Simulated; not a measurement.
Crystal: Fe3RhN.

```
Rh Fe N
1.0
     3.83944    0.00000    0.00000
     0.00000    3.83944    0.00000
     0.00000    0.00000    3.83944
Rh Fe N
1 3 1
Cartesian
  0.0000 0.0000 0.0000
  1.9197 0.0000 1.9197
  1.9197 1.9197 0.0000
  0.0000 1.9197 1.9197
  1.9197 1.9197 1.9197
```

The cell comes from a database or a generator and needn't be the stable form of this composition.

Base run:

```yaml
Program: an electronic-structure code
Functional: PBE
Potentials_or_basis: built-in PAW
Cutoff: "420 eV (not typed: the program's choice for these potentials)"
k_mesh: 6 × 6 × 6
Occupations: fermi-dirac, width 0.05 eV
Spin: collinear spin, ferromagnetic start
Starting_moments: "[0.6, 3.0, 3.0, 3.0, 0.0] μB"
Fixed_moment: 9.6 μB
```

Its results: pressure 3.9 GPa; site moments Rh +1.12; Fe +2.57; N +0.10 μB.

Q: After a change of settings the same cell gave: pressure -5.8 GPa; site moments Rh +0.56; Fe +2.08; N +0.00 μB. Which change was it?
A. fixed moment from 9.6 μB to 4.8 μB; moments at the start from [0.6, 3.0, 3.0, 3.0, 0.0] to [0.3, 1.5, 1.5, 1.5, 0.0]
B. fixed moment from 9.6 μB to 12 μB; moments at the start from [0.6, 3.0, 3.0, 3.0, 0.0] to [0.75, 3.75, 3.75, 3.75, 0.0]
C. fixed moment from 9.6 μB to 7.2 μB; moments at the start from [0.6, 3.0, 3.0, 3.0, 0.0] to [0.45, 2.25, 2.25, 2.25, 0.0]
D. fixed moment from 9.6 μB to 2.4 μB; moments at the start from [0.6, 3.0, 3.0, 3.0, 0.0] to [0.15, 0.75, 0.75, 0.75, 0.0]

A: C.

Caveats: the total moment is fixed, so each spin has its own Fermi level; only a ferromagnetic start was run, and an antiferromagnetic order may lie lower in energy; the thresholds are loose for stress.

Run times: 7 timed runs behind this (PBE single point; inputs of 5 atoms) needed 3.7 to 5.3 s of wall time each (median 3.9 s), on 2 threads of Arm Neoverse V2. Launch command: `dft run input.yaml --threads 2 --pin off --max-ram 5632MiB --backend cpu --events-out ev --progress --plain --runs-dir out`. The hosts were shared, so the times are rough. The program was a development build.
